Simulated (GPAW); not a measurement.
# TePd: relaxation of cell and atoms with revPBE

The system is TePd.

```
Te Pd
1.0
     4.15210    0.00000    0.00000
    -2.07605    3.59582    0.00000
     0.00000    0.00000    5.67190
Te Pd
2 2
Direct
  0.66667 0.33333 0.75000
  0.33333 0.66667 0.25000
  0.00000 0.00000 0.50000
  0.00000 0.00000 0.00000
```

```
Program             : GPAW 26.7.0
Task                : relaxation of cell and atoms
Functional          : revPBE
Potentials or basis : the program's PAW data sets (release 1.2.1) made for this functional
Cutoff              : 600 eV
Basis               : pw
k mesh              : 5 × 5 × 4
Occupations         : fermi-dirac, width 0.05 eV
Spin                : no spin polarisation
Target pressure     : 10 GPa
Maxiter             : 150
Optimizer           : LBFGS
Fmax                : 0.05 eV/Å
Max steps           : 40
Target pressure     : 10 GPa
Convergence         : density=1e-06 energy=1e-06 eigenstates=1e-10
```

| Item | Value |
| --- | --- |
| Relaxed volume | 20.45 Å³/atom |
| Relaxed cell | a = 4.105 Å, b = 4.105 Å, c = 5.605 Å, α = 90.00°, β = 90.00°, γ = 120.00° |
| Space group after relaxing (to 0.05 Å) | P6_3/mmc (No. 194) |
| Energy change on relaxing (the enthalpy is what falls) | +35.1 meV/atom |
| Ionic steps | 3 |
| Pressure after relaxing | 10.2 GPa |
| Band gap on the k mesh | none (metal or under the smearing width) |

Stress tensor (GPa, compression positive):
```
10.26  0.00  0.00
 0.00 10.26  0.00
 0.00  0.00 10.04
```

The path:
```csv
step,energy change (eV),largest force (eV/Å),pressure (GPa),volume (Å³)
1,0.0000,0.0000,5.68,84.68
2,0.0194,0.0000,6.42,84.17
3,0.1402,0.0000,10.18,81.81
```

Final structure:
```cif
data_structure
_symmetry_space_group_name_H-M 'P 1'
_symmetry_Int_Tables_number 1
_cell_length_a 4.1052
_cell_length_b 4.1052
_cell_length_c 5.6055
_cell_angle_alpha 90.000
_cell_angle_beta 90.000
_cell_angle_gamma 120.000
_cell_volume 81.81
loop_
_atom_site_label
_atom_site_type_symbol
_atom_site_fract_x
_atom_site_fract_y
_atom_site_fract_z
_atom_site_occupancy
Te1 Te 0.66667 0.33333 0.75000 1
Te2 Te 0.33333 0.66667 0.25000 1
Pd1 Pd 0.00000 0.00000 0.50000 1
Pd2 Pd 0.00000 0.00000 0.00000 1
```

Levels at points of the mesh, in eV from the Fermi level:
| k point | band 18 | band 19 | band 20 | band 21 | band 22 | band 23 | band 24 | band 25 | band 26 | band 27 |
| --- | --- | --- | --- | --- | --- | --- | --- | --- | --- | --- |
| (0.00, 0.00, 0.00) | -2.34 | -1.18 | -1.18 | -0.33 | 0.47 | 1.82 | 1.82 | 2.29 | 3.67 | 5.18 |
| (0.00, 0.00, 0.50) | -3.33 | -1.91 | -1.91 | 0.85 | 0.85 | 0.85 | 0.85 | 4.57 | 4.57 | 5.91 |

It took 2.3 min on 1 thread of Arm Neoverse V1 (shared host), peak memory 0.24 GiB.

Caveat: the real-space grid changes only in steps as the cell moves. The run has no spin-orbit coupling, so splittings on Te are missing.
